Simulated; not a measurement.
The system is CuO.

```xyz
2
Lattice="0.0000 2.1166 2.1166 2.1166 0.0000 2.1166 2.1166 2.1166 0.0000" Properties=species:S:1:pos:R:3 pbc="T T T"
Cu    1.9814    1.9843    0.1219
O     2.2518    2.2488    1.9946
```

The cell comes from a database or a generator and needn't be the stable form of this composition.

Base run:

| Item | Value |
| --- | --- |
| Program | unnamed code |
| Functional | PBEsol |
| Potentials or basis | built-in PAW |
| Cutoff | 420 eV (not typed: the program's choice for these potentials) |
| k mesh | 11 × 11 × 11 |
| Occupations | fermi-dirac, width 0.05 eV |
| Spin | no spin polarisation |
| Hubbard terms | Cu d U = 4.5 eV |

Its results: band gap on the k mesh none (metal or under the smearing width); pressure 11.3 GPa; largest force 1.069 eV/Å.

Problem. The run is repeated on the same cell with these changes: functional from PBEsol to r2SCAN; cutoff from 420 eV (not typed: the program's choice for these potentials) to 500 eV (not typed: the program's choice for these potentials). What comes out?

Solution. Band gap on the k mesh none (metal or under the smearing width); pressure 13.1 GPa; largest force 1.135 eV/Å.

Caveats: an odd number of electrons without spin polarisation forces a metal; a magnetic or distorted state may lie lower; the run has no spin polarisation; U without spin polarisation on a metal has little footing; the PAW data sets come from PBE, with cores solved anew for the run's functional, which leaves a small shift of forces and pressure.

Wall times with 2 atoms in the input: PBEsol+U band structure, 25 s; r2SCAN+U band structure, 41 s. They ran on 2 threads of Arm Neoverse V1. Launch command: `dft run input.yaml --threads 2 --pin off --max-ram 5632MiB --backend cpu --events-out ev --progress --plain --runs-dir out`. This isn't a like-for-like benchmark. The hosts were shared, so the times are rough. The program was a development build.
